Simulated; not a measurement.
# Zone-centre phonons of ScH2: input and output

Level of theory: DFT LDA, scalar-relativistic, plane waves, PAW.

It can be run as:
```bash
dft run input.yaml --threads 1 --pin off --backend cpu --events-out ev --progress --plain --runs-dir out  # memory cap (--max-ram) not shown
```

Input (bare energies are in eV):
```yaml
crystal:
  lattice:
    - [0.0, 2.3427419678, 2.3427419678]
    - [2.3427419678, 0.0, 2.3427419678]
    - [2.3427419678, 2.3427419678, 0.0]
  atoms:
    - { symbol: Sc, position: [0.0, 0.0, 0.0] }
    - { symbol: H, position: [0.25, 0.25, 0.25] }
    - { symbol: H, position: [0.75, 0.75, 0.75] }
basis:
  ecutwfc: 420
kpoints:
  mp_grid: { grid: [16, 16, 16] }
hamiltonian:
  xc: lda
scf:
  occupations: { method: fermi_dirac, width: 0.15 }
output:
  eigenvalues: true
phonons:
  method: dfpt
  eigenvectors: true
```

The end of the output:
```
--- Phonons (Γ-DFPT): 2 representative perturbations + reference, on 349 of 4096 k-points (Σ response iterations 7) ---
  k mesh reduced under 8 symmetry operations, with k and −k counted as one. Each operation leaves every solved displacement unchanged or reverses it
  ASR residual: 1.672e-3 → 0.000e0 eV/Å²; symmetrization residual: 5.187e-7 eV/Å²
  ASR residual per site (eV/Å²): 1.67e-3 4.52e-5 4.52e-5
  Γ frequencies (cm⁻¹): 0.00 0.00 0.00 1048.49 1048.49 1048.49 1227.71 1227.71 1227.71
  non-analytic LO–TO correction: not included (Born effective charges unavailable; polar crystals: no LO–TO splitting at Γ)
```

In a metal, frequencies and elastic constants depend on the k mesh and the smearing, soft modes and shear constants most.

The LDA phonon run behind this took 27 s of wall time on one thread (processor not recorded). The program was a development build.
